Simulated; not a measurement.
**Gd₂Mo₂C₃**

Method: PBE, scalar-relativistic; collinear spin; PAW, 420 eV, 10×10×6 k-mesh, Gaussian smearing of 0.05 eV. The datasets are the program's generated set soft_2.

```yaml
crystal:
  lattice:
    - [5.94296, -1.68330, -0.01611]
    - [5.94296, 1.68330, -0.01611]
    - [-2.27646, 0.00000, 5.30821]
  atoms:
    - { symbol: Gd, position: [0.39131, 0.39131, 0.17953] }
    - { symbol: Gd, position: [0.60869, 0.60869, 0.82047] }
    - { symbol: Mo, position: [0.15841, 0.15841, 0.32462] }
    - { symbol: Mo, position: [0.84159, 0.84159, 0.67538] }
    - { symbol: C, position: [0.24968, 0.24968, 0.73099] }
    - { symbol: C, position: [0.75032, 0.75032, 0.26901] }
    - { symbol: C, position: [0.00000, 0.00000, 0.00000] }
```

The chain of runs began from a measured cell (COD), expanded in volume.

Magnetic state: ferromagnetic, site spin moments Gd 6.85 μB.

The run above is the reference. The same cell was run again with other input settings; several of them aren't fit for production, so the rows show the settings' effect and aren't properties of the material.

| keys changed | outcome | ΔE (meV/atom) | P (GPa) | gap on the mesh (eV) | cell moment (μB) | largest force component (eV/Å) | SCF iterations | rough core-seconds | new warnings |
| --- | --- | --- | --- | --- | --- | --- | --- | --- | --- |
| none (reference) | converged | 0.0 | 0.0 | metal | 14.00 | 0.005 | – | – | – |
| kpoints.mp_grid.grid: [10, 10, 6] → [3, 3, 2] | converged | -30.8 | -0.6 | metal | 13.90 | 0.233 | 12 | 5 | – |
| scf.occupations.width: 0.05 → 0.1; scf.initial_density.chi_scale: 0.1 | converged | 0.0 | 0.0 | metal | 14.00 | 0.006 | 12 | 70 | – |
| hamiltonian.hubbard: {"sites": [{"species": "Gd", "l": "f", "u_eff": 3.0}], "double_counting": "fll"} | converged | – | 0.5 | metal | 14.09 | 0.043 | 12 | 80 | filled band counts differ across k points |
| kpoints.mp_grid.grid: [10, 10, 6] → [12, 12, 8] | converged | -0.2 | 0.0 | metal | 13.99 | 0.008 | 12 | 130 | – |
| accuracy: "high" | converged | 0.0 | 0.0 | metal | 14.00 | 0.005 | 16 | 110 | – |

ΔE is the energy with the smearing extrapolated to zero. It is left out where the change alters the Hamiltonian or the spin treatment. The varied runs start from atomic densities (corrected by the program's trained start where that serves), with the default search for lower states unless a row changes it, while the reference went on from a saved state, so a magnet may end in another state whatever the setting.

Question: What happens with these changes: basis.ecutwfc: 420 → "500 eV"?

Answer: outcome converged, ΔE (meV/atom) -1.7, P (GPa) 0.0, gap on the mesh (eV) metal, cell moment (μB) 14.00, largest force component (eV/Å) 0.003, SCF iterations 12, rough core-seconds 90.

Question: What happens with these changes: hamiltonian.hubbard: {"sites": [{"species": "Gd", "l": "f", "u_eff": 4.0}], "double_counting": "amf"}?

Answer: outcome converged, P (GPa) 0.0, gap on the mesh (eV) metal, cell moment (μB) 14.00, largest force component (eV/Å) 0.005, SCF iterations 15, rough core-seconds 110, new warnings filled band counts differ across k points.

Around-mean-field double counting counts from each spin's mean occupation, so it hardly shifts a half-filled, fully polarised shell: those rows don't show that a U is idle.

2 further runs (cut off, refused for memory, with changed atoms or starts, or in doubt) are left out.

Of the reference: Without a U the 4f levels of Gd lie too near the Fermi level, so their share of the states there, and what hangs on it, is overstated. For elements this heavy, spin–orbit coupling would shift levels and gaps; it isn't included here. The run wasn't fully tested for a lower electronic state. Site moments are of spin, integrated over atomic spheres.

Hardware for the timed runs behind this: 4 threads of Intel Xeon Platinum 8559C (Emerald Rapids). The hosts were shared with other jobs. The program was a development build.
